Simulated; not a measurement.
TlBiS₂, DFT, PBEsol, all-electron PAW with datasets made for the crystal, scalar-relativistic, run on 1 thread of Intel(R) Xeon(R) Platinum 8259CL CPU @ 2.50GHz (Skylake/Cascade Lake) on a shared host.

The cell comes from COD entry 2209681, which wasn't checked; take it as a given geometry. The listed cell was then made from it by scaling, straining or moving an atom.

Command: `dft run input.yaml --threads 1 --pin off --max-ram 4096MiB --backend cpu --events-out ev --progress --plain --runs-dir out`

```yaml
crystal:
  lattice:
    - [2.0930899269, 1.2084460326, 7.29067]
    - [-2.0930899269, 1.2084460326, 7.29067]
    - [0.0, -2.4168920654, 7.29067]
  atoms:
    - { symbol: Tl, position: [0.5, 0.5, 0.5] }
    - { symbol: Bi, position: [0.0, 0.0, 0.0] }
    - { symbol: S, position: [0.2624, 0.2624, 0.2624] }
    - { symbol: S, position: [0.7376, 0.7376, 0.7376] }
kpoints:
  mp_grid: { grid: [8, 8, 8] }
scf:
  occupations: { method: fermi_dirac, width: 0.03 }
hamiltonian:
  xc: pbesol
  pseudopotentials: { kind: all_electron, datasets: crystal }
output:
  forces: true
  stress: true
  eigenvalues: true
  efg: { contact_densities: true }
```

Problem. How large is the problem that the program sets up?

Solution. 65 irreducible k-points, 1063 plane waves at Γ, 24 bands.

Problem. About how long does it take, and how much memory does it use?

Solution. 28 s of wall time for 8 SCF iterations, with a peak of 0.84 GiB. Times on shared machines scatter by tens of per cent.

Problem. And the same cell and mesh by PAW (frozen-core files), asked for forces, stress, eigenvalues, efg, on the same hardware?

Solution. 14 s, peak memory 0.58 GiB.
